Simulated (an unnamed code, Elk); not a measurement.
**Tl: computed DOS**

```cif
data_structure
_symmetry_space_group_name_H-M 'P 1'
_symmetry_Int_Tables_number 1
_cell_length_a 3.3879
_cell_length_b 3.3879
_cell_length_c 3.3879
_cell_angle_alpha 109.471
_cell_angle_beta 109.471
_cell_angle_gamma 109.471
_cell_volume 29.93
loop_
_atom_site_label
_atom_site_type_symbol
_atom_site_fract_x
_atom_site_fract_y
_atom_site_fract_z
_atom_site_occupancy
Tl1 Tl 0.00000 0.00000 0.00000 1
```

The runs use the primitive cell with vectors (-1.956, 1.956, 1.956), (1.956, -1.956, 1.956), (1.956, 1.956, -1.956) Å, to which the k mesh refers.

The cell is the one relaxed in the Materials Project (mp-39), not relaxed further here; entries there can be hypothetical.

Spin–orbit coupling is left out, though it moves levels of the heavy atoms by tenths of an eV or more.

Level of theory: DFT, PBE, all-electron APW+lo, Dirac cores, scalar-relativistic bands (Elk 11.2.3 with local patches).

The runs use a Γ-centred 12×12×12 k mesh, Fermi–Dirac smearing of 0.0544 eV, R·Kmax = 8 on the mean sphere radius, lmax = 10, no spin polarisation; the unnamed code's LAPW agrees with Elk's plain run of this crystal in finding no gap (where the two part, Elk's levels and gaps are left out).

States per eV and cell, averaged over 0.6 eV, from -5.5 to 3.5 eV, with energies (bin centres) from the Fermi level; empty bins are left out. The partial columns, the largest 3 alone, are parts inside the muffin-tin spheres by angular momentum, or the part between the spheres (interstitial), summed over atoms of an element.

```tsv
E (eV)	total	interstitial	Tl p	Tl s
-5.3	0.59	0.17	0.03	0.37
-4.8	0.68	0.17	0.02	0.46
-4.2	0.31	0.07	0.01	0.21
-3.6	0.12	0.03	0.01	0.08
-3.0	0.06	0.01	0.00	0.04
-2.4	0.05	0.02	0.01	0.02
-1.9	0.19	0.10	0.07	0.01
-1.3	0.40	0.21	0.16	0.02
-0.7	0.66	0.34	0.25	0.05
-0.1	0.52	0.25	0.20	0.05
0.5	0.43	0.20	0.17	0.05
1.0	0.50	0.24	0.20	0.05
1.6	0.54	0.26	0.22	0.04
2.2	0.57	0.27	0.24	0.03
2.8	0.57	0.27	0.24	0.03
3.3	0.59	0.27	0.25	0.03
```

Which of the resolved shells contributes most within 0.3 eV of the Fermi level?

Tl p, with 38 % of all states there; Tl s follows with 11 %.

Wall times: unnamed code, 7.8 s, on one thread (processor not recorded). The unnamed code was a development build.
